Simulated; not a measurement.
**Ac under changes of volume**

One of the cells (38.201 Å³/atom); the others are scaled copies at fixed shape and fractional positions:

```xyz
1
Lattice="0.0000 2.6731 2.6731 2.6731 0.0000 2.6731 2.6731 2.6731 0.0000" Properties=species:S:1:pos:R:3 pbc="T T T"
Ac    0.0000    0.0000    0.0000
```

```yaml
Program: an electronic-structure code
Functional: PBE
Potentials_or_basis: all-electron LAPW, relativistic spinors
Cutoff: 123 eV (chosen from the basis error)
Basis_error_allowed: 0.0005 eV/atom
k_mesh: 7 × 7 × 7
Occupations: fermi-dirac, width 0.1 eV
Spin: spin-orbit coupling, no magnetisation
Hubbard_terms: Ac f U = 4 eV
```

| volume (Å³/atom) | energy over the lowest point (meV/atom) | pressure (GPa) |
| --- | --- | --- |
| 35.953 | 223.45 | 12.6 |
| 36.702 | 168.09 | 11.3 |
| 37.451 | 118.55 | 10.1 |
| 38.201 | 74.32 | 9.1 |
| 38.950 | ? | ? |
| 39.699 | 0.00 | 7.1 |

Q: What does the run at 38.950 Å³/atom give?

A: Energy over the lowest point 34.93 meV/atom; pressure 8.1 GPa.

Worked out: A Birch-Murnaghan fit of order 3 (a polynomial in V^(-2/3)) to the other rows has no minimum within the range. It gives 34.96 meV/atom at 38.950 Å³/atom, against the run's 34.93, and -dE/dV = 7.9 GPa, against 8.1.

Energies are extrapolated to zero smearing.

Caveats: U is the effective U less J, on atomic orbitals that reach past the spheres; U without spin polarisation on a metal has little footing; the U is typed as a test and isn't derived for this compound; the k mesh is thin for a metal, which can move the energy by tens of meV per atom (some runs).

Timing: 6 timed runs behind this (PBE+U single point with spin-orbit coupling) took 23 to 24 s of wall time each (median 23 s), on 2 threads of Arm Neoverse N1. Launch command: `dft run input.yaml --threads 2 --pin off --max-ram 5120MiB --backend cpu --events-out ev --progress --plain --runs-dir out`. The hosts were shared with other jobs. The program was a development build.
